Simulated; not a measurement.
A plane-wave DFT run (scalar-relativistic PAW potentials unless the input names others): input and command.

```yaml
crystal:
  lattice:
    - [-7.53128478, 0.0, 0.0]
    - [0.0, -7.53128478, 0.0]
    - [0.0, 0.0, 7.53128478]
  atoms:
    - { symbol: K, position: [0.5, 0.5, 0.5] }
    - { symbol: Ta, position: [0.0, 0.0, 0.0] }
    - { symbol: O, position: [0.5, 0.0, 0.0] }
    - { symbol: O, position: [0.0, 0.5, 0.0] }
    - { symbol: O, position: [0.0, 0.0, 0.5] }
basis:
  ecutwfc: 420
kpoints:
  mp_grid: { grid: [8, 8, 8] }
hamiltonian:
  xc: pbesol
scf:
  occupations: { method: gaussian, width: 0.02 }
  max_iter: 80
output:
  forces: true
  eigenvalues: true
  stress: true
```

```bash
dft run input.yaml --threads 4 --pin off --max-ram 10240MiB --backend cpu --events-out ev --progress --plain --runs-dir out
```

Abridged log:
```
Basis set: ecut = 420 eV, 8385 PW (Γ), exchange–correlation on 108×108×108 points (8 copies of the dense FFT grid, shifted against one another)
Bands: 25, of which v1, the nominal top of the filled ones, is band 20 counted from 1 (19 counted from 0)
Symmetry: 48 space group operations
k-points: 35 of 512
SCF iter   1: F=—  HF=-12984.595060 eV  |F-HF|=—  |Δ(HF+E_count)|=         —  Δρ=1.47e-1  dr2=2.65e2  ethr=1.77e-3  ⟨swp⟩=7.2  Hψ=8616  notcnv=0
automatic band count: the SCF goes on with 30 bands, as 25 were too few: the levels above may hold too much charge
SCF iter   2: F=—  HF=-12979.885760 eV  |F-HF|=—  |Δ(HF+E_count)|=    4.71e0  Δρ=5.81e-2  dr2=3.35e1  ethr=1.77e-3  ⟨swp⟩=3.2  Hψ=2146  notcnv=0  defer=37
SCF iter   3: F=—  HF=-12981.265481 eV  |F-HF|=—  |Δ(HF+E_count)|=    1.38e0  Δρ=4.99e-2  dr2=2.81e1  ethr=1.77e-3  ⟨swp⟩=3.0  Hψ=2263  notcnv=0  defer=37
SCF iter   4: F=—  HF=-12980.537866 eV  |F-HF|=—  |Δ(HF+E_count)|=   7.28e-1  Δρ=2.99e-2  dr2=9.49e0  ethr=1.77e-3  ⟨swp⟩=2.5  Hψ=1356  notcnv=0  defer=44
SCF iter   5: F=—  HF=-12981.386093 eV  |F-HF|=—  |Δ(HF+E_count)|=   8.48e-1  Δρ=1.08e-1  dr2=1.36e2  ethr=1.77e-3  ⟨swp⟩=2.9  Hψ=1806  notcnv=0  defer=140  recentre
SCF iter   6: F=—  HF=-12980.532273 eV  |F-HF|=—  |Δ(HF+E_count)|=   8.54e-1  Δρ=3.01e-2  dr2=1.04e1  ethr=1.77e-3  ⟨swp⟩=2.8  Hψ=1313  notcnv=0  defer=134
SCF iter   7: F=—  HF=-12980.375954 eV  |F-HF|=—  |Δ(HF+E_count)|=   1.56e-1  Δρ=1.47e-3  dr2=1.34e-2  ethr=1.77e-3  ⟨swp⟩=1.3  Hψ=1229  notcnv=0  defer=134
SCF iter   8: F=—  HF=-12980.382147 eV  |F-HF|=—  |Δ(HF+E_count)|=   6.19e-3  Δρ=8.86e-3  dr2=9.00e-1  ethr=3.36e-5  ⟨swp⟩=2.3  Hψ=1343  notcnv=0  defer=134
SCF iter   9: F=—  HF=-12980.372334 eV  |F-HF|=—  |Δ(HF+E_count)|=   9.81e-3  Δρ=3.80e-3  dr2=1.62e-1  ethr=3.36e-5  ⟨swp⟩=2.2  Hψ=1173  notcnv=0  defer=134
SCF iter  10: F=—  HF=-12980.375904 eV  |F-HF|=—  |Δ(HF+E_count)|=   3.57e-3  Δρ=2.80e-3  dr2=8.72e-2  ethr=3.36e-5  ⟨swp⟩=2.1  Hψ=1199  notcnv=0  defer=134
SCF iter  11: F=—  HF=-12980.375241 eV  |F-HF|=—  |Δ(HF+E_count)|=   6.63e-4  Δρ=1.28e-3  dr2=1.79e-2  ethr=3.36e-5  ⟨swp⟩=1.1  Hψ=922  notcnv=0  defer=134
SCF iter  12: F=—  HF=-12980.375194 eV  |F-HF|=—  |Δ(HF+E_count)|=   4.72e-5  Δρ=1.06e-4  dr2=1.39e-4  ethr=3.36e-5  ⟨swp⟩=1.1  Hψ=922  notcnv=0  defer=134
SCF iter  13: F=—  HF=-12980.375194 eV  |F-HF|=—  |Δ(HF+E_count)|=   3.19e-7  Δρ=9.44e-5  dr2=8.66e-5  ethr=3.48e-7  ⟨swp⟩=1.1  Hψ=918  notcnv=0  defer=134
SCF iter  14: F=—  HF=-12980.375272 eV  |F-HF|=—  |Δ(HF+E_count)|=   7.79e-5  Δρ=3.61e-5  dr2=1.13e-5  ethr=2.16e-7  ⟨swp⟩=1.0  Hψ=954  notcnv=0  defer=134
SCF iter  15: F=—  HF=-12980.375273 eV  |F-HF|=—  |Δ(HF+E_count)|=   1.35e-6  Δρ=6.78e-6  dr2=2.53e-7  ethr=2.81e-8  ⟨swp⟩=1.0  Hψ=916  notcnv=0  defer=134
SCF iter  16: F=-12980.375273 eV  HF=-12980.375273 eV  |F-HF|=1.09e-8  |Δ(HF+E_count)|=   1.47e-7  Δρ=2.12e-6  dr2=2.03e-8  ethr=2.50e-10  ⟨swp⟩=11.4  Hψ=4657  notcnv=0
SCF 1 converged in 16 iterations: F = -12980.375273 eV  dr2 = 2.03e-8
SCF converged after 16 iterations
Free energy (F): -12980.375273 eV
Harris-Foulkes:  -12980.375273 eV  (|F-HF|=1.09e-8)
Internal energy: -12980.361718 eV  (E = F + TS)
E sigma→0 (E₀):  -12980.368496 eV
Entropy (-TS):   -0.013555 eV (-2.711 meV/atom)
Fermi energy:    -3.005594 eV
--- Forces (eV/Å), atoms counted from 1 ---
  atom   1  K      0.00000000     0.00000000     0.00000000
  atom   2  Ta     0.00000000     0.00000000     0.00000000
  atom   3  O      0.00000000     0.00000000     0.00000000
  atom   4  O      0.00000000     0.00000000     0.00000000
  atom   5  O      0.00000000     0.00000000     0.00000000
--- Stress (GPa, compression-positive) ---
       -3.238442       0.000000       0.000000
        0.000000      -3.238442       0.000000
        0.000000       0.000000      -3.238442
  P = ⅓ Tr σ = -3.2384 GPa (-32.384 kbar)
```

Task: The run was meant for a cell not far from equilibrium. Find the fault.

Result: The fault is a lattice typed in bohr (lattice vectors times 1.890). Setting it back cures it. The run converged all the same, with an energy at zero smearing 6.1 eV/atom above the reference's, pressure -3.24 GPa, largest force 0.000 eV/Å, no gap on the mesh, so convergence alone doesn't show that an input is right. A reference run of the cell with lattice vectors -3.9854 0.0000 0.0000; 0.0000 -3.9854 0.0000; 0.0000 0.0000 3.9854 Å and the atoms in their places converged, and the end of its own relaxation has pressure -0.01 GPa, largest force 0.000 eV/Å, gap on the mesh 2.14 eV.

It took 9.4 s on 4 threads of Arm Neoverse V2, on a shared host, peak memory 0.87 GiB.